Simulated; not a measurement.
## Computed properties of KMgH3

```
CELL_PARAMETERS angstrom
4.02500 0.00000 0.00000
0.00000 4.02500 0.00000
0.00000 0.00000 4.02500
ATOMIC_POSITIONS crystal
K 0.00000 0.00000 0.00000
Mg 0.50000 0.50000 0.50000
H 0.00000 0.50000 0.50000
H 0.50000 0.00000 0.50000
H 0.50000 0.50000 0.00000
```

Atoms are numbered in the order listed.

Conventional cell: a = 4.025 Å, b = 4.025 Å, c = 4.025 Å, α = 90.00°, β = 90.00°, γ = 90.00°. K (atom 1) is surrounded by 12 H at 2.85 Å. Around Mg (atom 2) lie 6 H at 2.01 Å. H (atom 3) has 2 Mg at 2.01 Å as nearest neighbours.

The cell is COD entry 1539294, as deposited and not checked against the literature; nothing was relaxed.

Methods: DFT, PBE, all-electron LAPW, scalar-relativistic; DFT, PBE, PAW with the program's default frozen-core files, scalar-relativistic; DFT, PBE, all-electron PAW with datasets made for the crystal, scalar-relativistic.

For LAPW: a Γ-centred 6×6×6 k mesh, Fermi–Dirac smearing of 0.03 eV, basis error target 0.5 meV/atom, no spin polarisation. PAW takes a cutoff of 420 eV at this cell. The crystal-made all-electron datasets (AE datasets) take a cutoff of 220 eV at this cell. The runs share mesh, smearing and spin set-up. Values come from LAPW unless marked.

- Band gap: 2.44 eV, indirect from X (0, 0.5, 0) to R (0.5, 0.5, 0.5)
- Smallest direct gap on the path: 4.50 eV
- Löwdin charges (with 0.15 e of the cell spilling out of the atomic basis, so their sizes and signs hang on that basis): K1 0.68, Mg2 1.42, H3 -0.65 e
- Bader charges (from the PAW run): K1 +0.77, Mg2 +1.60, H3 -0.79 e
- Field gradients Vzz (crystal-made datasets): K1 0 (under 0.004), Mg2 0 (under 0.004), H3 0.48 (η = 0.00) in 10²¹ V/m²
- Volume per atom: 13.04 Å³
- Pressure at this cell: -0.5 kbar

Cost: 3 timed runs behind this (inputs of 5 atoms) took 8.8 to 21 s of wall time each, on 2 threads (processor not recorded). The program was a development build.
